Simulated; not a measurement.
A plane-wave DFT run (scalar-relativistic PAW potentials unless the input names others): input and command.

```yaml
crystal:
  lattice:
    - [4.28016686, 0.0, 0.0]
    - [-2.14008343, 3.70673323, 0.0]
    - [0.0, 0.0, 6.72944965]
  atoms:
    - { symbol: Be, position: [0.3333333333, 0.6666666667, 0.25] }
    - { symbol: Be, position: [0.6666666667, 0.3333333333, 0.75] }
basis:
  ecutwfc: 420
kpoints:
  mp_grid: { grid: [24, 24, 12] }
hamiltonian:
  xc: lda
scf:
  occupations: { method: gaussian, width: 0.1 }
  max_iter: 60
output:
  forces: true
  eigenvalues: true
  stress: true
```

```bash
dft run input.yaml --threads 1 --pin off --max-ram 2560MiB --backend cpu --events-out ev --progress --plain --runs-dir out
```

Abridged log:
```
Pseudopotentials: kind: paw
Pseudopotential: Be, paw, valence charge 2, recommended cutoff 420 eV (normal)
Functional definition: SPW92
Crystal: 2 atoms, lattice volume = 106.766 Å³
Basis set: ecut = 420 eV, 2069 PW (Γ)
Bands: 6, of which v1, the nominal top of the filled ones, is band 2 counted from 1 (1 counted from 0)
Symmetry: 24 space group operations
Space group: P63/mmc (ITA 194), of the structure as read, at distance tolerance 4.7e-5 Å
k-points: 427 of 6912
Initial density: superposition of atomic densities (neutral atoms: chi_scale 0, normalization atom), corrected by the library's trained network
Initial wavefunctions: pseudopotential atomic-orbital guess
Functional: x = slater, c = lda
SCF iter   1: F=—  HF=-168.824403 eV  |F-HF|=—  |Δ(HF+E_count)|=         —  Δρ=7.67e-4  dr2=7.03e-4  ethr=1.77e-3  ⟨swp⟩=8.0  Hψ=26707  notcnv=0
SCF iter   2: F=—  HF=-168.825021 eV  |F-HF|=—  |Δ(HF+E_count)|=   6.18e-4  Δρ=3.78e-4  dr2=1.59e-4  ethr=1.76e-5  ⟨swp⟩=1.6  Hψ=6492  notcnv=0
SCF iter   3: F=—  HF=-168.825104 eV  |F-HF|=—  |Δ(HF+E_count)|=   8.24e-5  Δρ=1.90e-5  dr2=5.35e-7  ethr=3.98e-6  ⟨swp⟩=2.0  Hψ=3415  notcnv=0
SCF iter   4: F=—  HF=-168.825104 eV  |F-HF|=—  |Δ(HF+E_count)|=   3.60e-7  Δρ=2.39e-6  dr2=6.06e-9  ethr=1.34e-8  ⟨swp⟩=2.0  Hψ=3417  notcnv=0
SCF iter   5: F=-168.825104 eV  HF=-168.825104 eV  |F-HF|=1.07e-11  |Δ(HF+E_count)|=   1.10e-9  Δρ=1.12e-7  dr2=2.40e-11  ethr=1.52e-10  ⟨swp⟩=1.9  Hψ=3256  notcnv=0
SCF iter   6: F=-168.825104 eV  HF=-168.825104 eV  |F-HF|=1.71e-13  |Δ(HF+E_count)|=  8.13e-12  Δρ=1.86e-8  dr2=4.37e-13  ethr=1.00e-12  ⟨swp⟩=1.0  Hψ=6565  notcnv=0
SCF 1 converged in 6 iterations: F = -168.825104 eV  dr2 = 4.37e-13
SCF converged after 6 iterations
Free energy (F): -168.825104 eV
Harris-Foulkes:  -168.825104 eV  (|F-HF|=1.71e-13)
Internal energy: -168.825104 eV  (E = F + TS)
E sigma→0 (E₀):  -168.825104 eV
Fermi energy:    -2.030888 eV
--- Forces (eV/Å), atoms counted from 1 ---
  atom   1  Be     0.00000000     0.00000000     0.00000000
  atom   2  Be     0.00000000     0.00000000     0.00000000
--- Stress (GPa, compression-positive) ---
       -2.406259       0.000000       0.000000
        0.000000      -2.406259       0.000000
        0.000000       0.000000      -2.646856
  P = ⅓ Tr σ = -2.4865 GPa (-24.865 kbar)
```

The run was meant for a cell not far from equilibrium. What should be changed?

The fault is a lattice typed in bohr (lattice vectors times 1.890). Setting it back cures it. The run converged all the same, with an energy at zero smearing 3.8 eV/atom above the reference's, pressure -2.49 GPa, largest force 0.000 eV/Å, gap on the mesh 0.68 eV, so convergence alone doesn't show that an input is right. A reference run of the cell with lattice vectors 2.2650 0.0000 0.0000; -1.1325 1.9615 0.0000; 0.0000 0.0000 3.5611 Å and the atoms in their places converged with pressure -5.67 GPa, largest force 0.000 eV/Å, no gap on the mesh.

Time: 11 s on 1 thread of Arm Neoverse V2 (shared host), peak memory 0.57 GiB.